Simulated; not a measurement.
The system is CaFe2P2.

```
Fe Ca P
1.0
    -1.92750    1.92750    4.99250
     1.92750   -1.92750    4.99250
     1.92750    1.92750   -4.99250
Fe Ca P
2 1 2
Direct
  0.25000 0.75000 0.50000
  0.75000 0.25000 0.50000
  0.00000 0.00000 0.00000
  0.63570 0.63570 0.00000
  0.36430 0.36430 0.00000
```

Alike in all runs: program unnamed; functional PBE; potentials or basis built-in PAW; cutoff 420 eV (not typed: the program's choice for these potentials); k mesh 8 × 8 × 8; occupations fermi-dirac, width 0.05 eV.

The same cell was started in several ways:

| start | free energy over the lowest (meV/atom) | net moment (μB) | site or absolute moments (μB) | gap |
| --- | --- | --- | --- | --- |
| collinear spin, ferromagnetic start of up to 3.75 μB; fixed moment 7.5 | 661.7 | 7.50 | Fe +2.83; Ca +0.19; P +0.23 | - |
| collinear spin, ferromagnetic start of up to 6 μB; fixed moment 12 | 2839.0 | 12.00 | Fe +3.64; Ca +0.63; P +0.54 | - |
| collinear spin, program default start; fixed moment 0 | 0.0 | 0.00 | - | - |
| collinear spin, ferromagnetic start of up to 0.75 μB; fixed moment 1.5 | 45.4 | 1.50 | Fe +0.64; Ca +0.03; P -0.00 | - |
| collinear spin, ferromagnetic start of up to 1.5 μB; fixed moment 3 | 109.1 | 3.00 | Fe +1.40; Ca +0.03; P -0.01 | - |
| collinear spin, ferromagnetic start of up to 2.25 μB; fixed moment 4.5 | 193.9 | 4.50 | Fe +1.99; Ca +0.07; P +0.02 | - |
| collinear spin, ferromagnetic start of up to 4.5 μB; fixed moment 9 | 1189.4 | 9.00 | Fe +3.14; Ca +0.33; P +0.34 | - |
| collinear spin, ferromagnetic start of up to 3 μB; fixed moment 6 | 360.8 | 6.00 | Fe +2.45; Ca +0.12; P +0.11 | - |

All polarised runs hold their moment fixed, so the table maps the energy against it. A still lower state may exist.

Caveats: the total moment is fixed, so each spin has its own Fermi level; forces of over 1 eV/Å show positions far from the minimum, so gaps and moduli don't describe the material at rest (some runs).

Run times: 8 timed runs behind this (PBE single point; inputs of 5 atoms) needed 4.9 to 15 s of wall time each (median 13 s), on 2 threads of Arm Neoverse V2. Launch command: `dft run input.yaml --threads 2 --pin off --max-ram 5632MiB --backend cpu --events-out ev --progress --plain --runs-dir out`. The hosts were shared, so the times are rough. The program was a development build.
